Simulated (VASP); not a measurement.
# NiO: relaxed cell and band gap

NiO, Fm-3m (no. 225), 2 atoms in the cell. OptPBE exchange with PBE correlation; PAW potentials Ni, O (PBE set).

## Input

INCAR.step1:
```
SYSTEM = NiO
  PREC = Accurate
  ENCUT = 600
  EDIFF = 1E-7
  ISMEAR = 0
  SIGMA = 0.02
  LREAL = .FALSE.
  LASPH = .TRUE.
  GGA_COMPAT = .FALSE.
  ALGO = Normal
  NELM = 150
  ISIF = 3
  LWAVE = .FALSE.
  LCHARG = .FALSE.
  ISPIN = 2
  MAGMOM = 1 0
  LORBIT = 11
  LMAXMIX = 4
  GGA = OR
  IBRION = 2
  EDIFFG = -0.005
  NSW = 60
  KPAR = 2
```

INCAR.step2, as INCAR.step1 but for:
```
- NSW = 60
+ NSW = 40
```

INCAR.step3, as INCAR.step2 but for:
```
- ISIF = 3
- IBRION = 2
- EDIFFG = -0.005
- NSW = 40
+ ISIF = 2
+ NBANDS = 19
```

KPOINTS:
```
k-points
0
Gamma
  8 8 8
```

KPOINTS_OPT:
```
path GXWKGLUWLK,UX
8
line-mode
reciprocal
 0.0000000000  0.0000000000  0.0000000000  G
 0.5000000000  0.0000000000  0.5000000000  X

 0.5000000000  0.0000000000  0.5000000000  X
 0.5000000000  0.2500000000  0.7500000000  W

 0.5000000000  0.2500000000  0.7500000000  W
 0.3750000000  0.3750000000  0.7500000000  K

 0.3750000000  0.3750000000  0.7500000000  K
 0.0000000000  0.0000000000  0.0000000000  G

 0.0000000000  0.0000000000  0.0000000000  G
 0.5000000000  0.5000000000  0.5000000000  L

 0.5000000000  0.5000000000  0.5000000000  L
 0.6250000000  0.2500000000  0.6250000000  U

 0.6250000000  0.2500000000  0.6250000000  U
 0.5000000000  0.2500000000  0.7500000000  W

 0.5000000000  0.2500000000  0.7500000000  W
 0.5000000000  0.5000000000  0.5000000000  L

 0.5000000000  0.5000000000  0.5000000000  L
 0.3750000000  0.3750000000  0.7500000000  K

 0.6250000000  0.2500000000  0.6250000000  U
 0.5000000000  0.0000000000  0.5000000000  X
```

POSCAR.step1:
```
NiO
1.0
    0.0000000000      2.0859016414      2.0859016414
    2.0859016414      0.0000000000      2.0859016414
    2.0859016414      2.0859016414      0.0000000000
Ni O
1 1
Direct
    0.0000000000      0.0000000000      0.0000000000
    0.5000000000      0.5000000000      0.5000000000
```

Commands (each step's output is kept before the next begins):
```
cat potpaw_PBE.64/Ni/POTCAR potpaw_PBE.64/O/POTCAR > POTCAR
cp INCAR.step1 INCAR
cp POSCAR.step1 POSCAR
mpirun -np 2 vasp_std > vasp.out
cp CONTCAR POSCAR
rm WAVECAR CHG
cp INCAR.step2 INCAR
mpirun -np 2 vasp_std > vasp.out
cp CONTCAR POSCAR
rm WAVECAR CHG
cp INCAR.step3 INCAR
mpirun -np 2 vasp_std > vasp.out
```

## Result

- Volume (Å³/atom): 9.02
- Change from the starting volume (fraction): -0.006
- Gap, path and mesh (eV): 0.00
- Moment (μB/cell): 1.23

Cell before and after relaxation:

|  | a (Å) | b (Å) | c (Å) | α (°) | β (°) | γ (°) |
|---|---|---|---|---|---|---|
| start | 2.950 | 2.950 | 2.950 | 60.00 | 60.00 | 60.00 |
| relaxed | 2.944 | 2.944 | 2.944 | 60.00 | 60.00 | 60.00 |

Limits: Only one ferromagnetic start was run, so another order may lie lower, and runs that end with different moments don't compare functionals or settings alone; semilocal functionals, and a ferromagnetic order set by the start, often leave transition-metal compounds without the gap that they have.

VASP 6.6.1 took 78 s on 2 cores (Intel Xeon Platinum 8259CL @ 2.50GHz (Skylake/Cascade Lake)), a shared host.
